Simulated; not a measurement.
# Swapping elements in the structure of Li

These are results of DFT r2SCAN, scalar-relativistic, plane waves, PAW, not measurements. (500 eV cutoff, 16×16×16 k-mesh, Gaussian smearing of 0.10 eV, no spin polarisation)

Reference structure (relaxed):

```
Li
1.0
     0.00000    2.18820    2.18820
     2.18820    0.00000    2.18820
     2.18820    2.18820    0.00000
Li
1
Direct
  0.00000 0.00000 0.00000
```

Each substitution replaces an element on all its sites; cell and atoms are then relaxed within the symmetry of the start. The crystals needn't be the stable forms of their compositions. Lengths are those of the primitive cell. Mesh and smearing follow each crystal's size and gap, and all runs are without spin polarisation.

Spin-orbit coupling is left out, which matters for the bands and energies of heavy elements.

(1) Give the relaxed structure after Li→Na.

(2) Give the relaxed structure after Li→Cu.

Answers

(1)
```
Na
1.0
     0.00000    2.65864    2.65864
     2.65864    0.00000    2.65864
     2.65864    2.65864    0.00000
Na
1
Direct
  0.00000 0.00000 0.00000
```
It takes space group Fm-3m (No. 225, cubic). The conventional cell has a = 5.317 Å, b = 5.317 Å, c = 5.317 Å, α = 90.00°, β = 90.00°, γ = 90.00°. Na (site symmetry m-3m) is surrounded by 12 Na at 3.76 Å.

(2)
```
Cu
1.0
     0.00000    1.78833    1.78833
     1.78833    0.00000    1.78833
     1.78833    1.78833    0.00000
Cu
1
Cartesian
  0.0000 0.0000 0.0000
```
The structure is cubic, space group Fm-3m (No. 225). The conventional cell has a = 3.577 Å, b = 3.577 Å, c = 3.577 Å, α = 90.00°, β = 90.00°, γ = 90.00°. Around Cu (site symmetry m-3m) lie 12 Cu at 2.53 Å.

Run times: 7 of the runs behind this (r2SCAN cell relaxation) took 1 to 21 s of wall time each (median 15 s), on 1 to 4 threads of AMD EPYC 9R45 (Zen 5) or Arm Neoverse V2. Launch command of the longest: `dft run input.yaml --threads 1 --pin off --max-ram 2560MiB --backend cpu --events-out ev --progress --plain --runs-dir out`. The hosts were shared with other jobs. The program was a development build.
